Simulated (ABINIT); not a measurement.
SrC2:

```
Sr C
1.0
    -2.05715    2.05715    3.38300
     2.05715   -2.05715    3.38300
     2.05715    2.05715   -3.38300
Sr C
1 2
Cartesian
  0.0000 0.0000 0.0000
  0.0000 0.0000 3.9784
  0.0000 0.0000 2.7876
```

```yaml
Program: ABINIT 10.8.3 (patched build)
Task: relaxation of cell and atoms
Functional: PBEsol
Potentials_or_basis: PseudoDojo NC SR PBEsol v0.4.1 standard
Cutoff: 1116 eV
k_mesh: 8 × 8 × 8
Occupations: fermi-dirac, width 0.05 eV
Spin: no spin polarisation
```

At the start: pressure 5.3 GPa; volume 19.09 Å³/atom.

Where does the relaxation end?

Over 13 steps the energy falls by 80.6 meV/atom and the volume is 18.45 Å³/atom (-3.4 %); space group I4/mmm (No. 139, to 0.05 Å).

The path:
```csv
step,energy change (eV),largest force (eV/Å),pressure (GPa),volume (Å³)
1,0.0000,6.8507,5.27,57.27
2,0.0609,5.3355,-8.38,58.18
3,-0.2184,1.2710,-3.15,57.38
4,-0.2335,0.5252,-0.78,56.86
5,-0.2364,0.1400,-1.05,56.71
6,-0.2395,0.1411,-0.88,56.18
7,-0.2412,0.1663,-0.34,55.57
8,-0.2415,0.0629,-0.06,55.39
9,-0.2416,0.0046,0.02,55.37
10,-0.2416,0.0249,0.05,55.36
11,-0.2416,0.0322,0.04,55.35
12,-0.2417,0.0139,0.02,55.35
13,-0.2417,0.0020,0.00,55.35
```

Final structure:
```
Sr C
1.0
    -2.02555    2.02555    3.37243
     2.02555   -2.02555    3.37243
     2.02555    2.02555   -3.37243
Sr C
1 2
Cartesian
  0.0000 0.0000 0.0000
  0.0000 0.0000 4.0035
  0.0000 0.0000 2.7413
```

Run time: a run of the PBEsol cell relaxation behind this (3 atoms in its input) took 8.9 min of wall time on 4 MPI ranks of Arm Neoverse V1. The command was `mpirun --bind-to none -np 4 abinit run.abi > log 2>&1`. The host was shared with other jobs.
